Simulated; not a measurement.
# TiAu: equation of state with PBEsol

The system is TiAu.

```
Au Ti
1.0
     2.98648    0.00000    0.00000
    -1.49324    2.58636    0.00000
     0.00000    0.00000    4.55402
Au Ti
1 1
Cartesian
  0.0000 1.7242 2.2770
  0.0000 0.0000 0.0000
```

Measurements of this composition are mostly on another form, of space group No. 51.

```yaml
Program: an electronic-structure code
Task: equation of state
Functional: PBEsol
Potentials_or_basis: built-in PAW
Cutoff: 420 eV
Density_cutoff: 1680 eV
k_mesh: 10 × 10 × 6
Occupations: fermi-dirac, width 0.05 eV
Spin: no spin polarisation
```

The equilibrium volume is 16.64 Å³/atom, the bulk modulus at fixed shape and positions is 150 GPa and the pressure derivative of the bulk modulus is 4.9.

Energy against volume, from the lowest point:
| volume (Å³/atom) | energy (meV/atom) |
| --- | --- |
| 16.533 | 0.00 |
| 16.884 | 1.34 |
| 17.236 | 9.06 |
| 17.588 | 22.42 |
| 17.940 | 40.75 |
| 18.291 | 63.45 |
| 18.643 | 90.01 |

All runs of the series together: 25 s on 2 threads of Intel(R) Xeon(R) Processor @ 2.50GHz (Skylake/Cascade Lake) (shared host).

Caveat: the cell was scaled at fixed shape and fractional positions, which overstates the stiffness of a crystal with free parameters, most of all of layers and chains. Spin-orbit coupling is left out, which matters for the levels of Au.
